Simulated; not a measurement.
# CdAg3 under changes of volume

One of the cells (18.107 Å³/atom); the others are scaled copies at fixed shape and fractional positions:

```
Cd Ag
1.0
     1.48395    0.85676    9.49477
    -1.48395    0.85676    9.49477
     0.00000   -1.71351    9.49477
Cd Ag
1 3
Direct
  0.00000 0.00000 0.00000
  0.24813 0.24813 0.24813
  0.50000 0.50000 0.50000
  0.75187 0.75187 0.75187
```

The cell comes from a database or a generator and needn't be the stable form of this composition.

| Item | Value |
| --- | --- |
| Program | unnamed code |
| Functional | PBE |
| Potentials or basis | built-in PAW |
| Cutoff | 420 eV (not typed: the program's choice for these potentials) |
| k mesh | 10 × 10 × 10 |
| Occupations | fermi-dirac, width 0.05 eV |
| Spin | no spin polarisation |

| volume (Å³/atom) | energy over the lowest point (meV/atom) | pressure (GPa) | largest force (eV/Å) |
| --- | --- | --- | --- |
| 17.021 | 45.64 | 9.9 | 0.095 |
| 17.383 | 26.48 | 7.2 | 0.071 |
| 17.745 | 13.00 | 4.8 | 0.049 |
| 18.107 | ? | ? | ? |
| 18.469 | 0.33 | 1.0 | 0.010 |
| 18.831 | 0.00 | -0.6 | 0.007 |
| 19.194 | 3.02 | -2.0 | 0.022 |

Q: What does the run at 18.107 Å³/atom give?

A: Energy over the lowest point 4.48 meV/atom; pressure 2.8 GPa; largest force 0.028 eV/Å.

Worked out: A Birch-Murnaghan fit of order 3 (a polynomial in V^(-2/3)) to the other rows has its minimum at 18.68 Å³/atom with B0 = V·E''(V) = 81 GPa and B' = 5.9 at fixed shape and positions, which overstates the stiffness. It gives 4.49 meV/atom at 18.107 Å³/atom, against the run's 4.48, and -dE/dV = 2.8 GPa, against 2.8.

Energies are extrapolated to zero smearing.

Run times: 7 timed runs behind this (PBE single point; inputs of 4 atoms) took 6.8 to 11 s of wall time each (median 7 s), on 2 threads of Arm Neoverse V2. Launch command: `dft run input.yaml --threads 2 --pin off --max-ram 5120MiB --backend cpu --events-out ev --progress --plain --runs-dir out`. The hosts were shared, so the times are rough. The program was a development build.
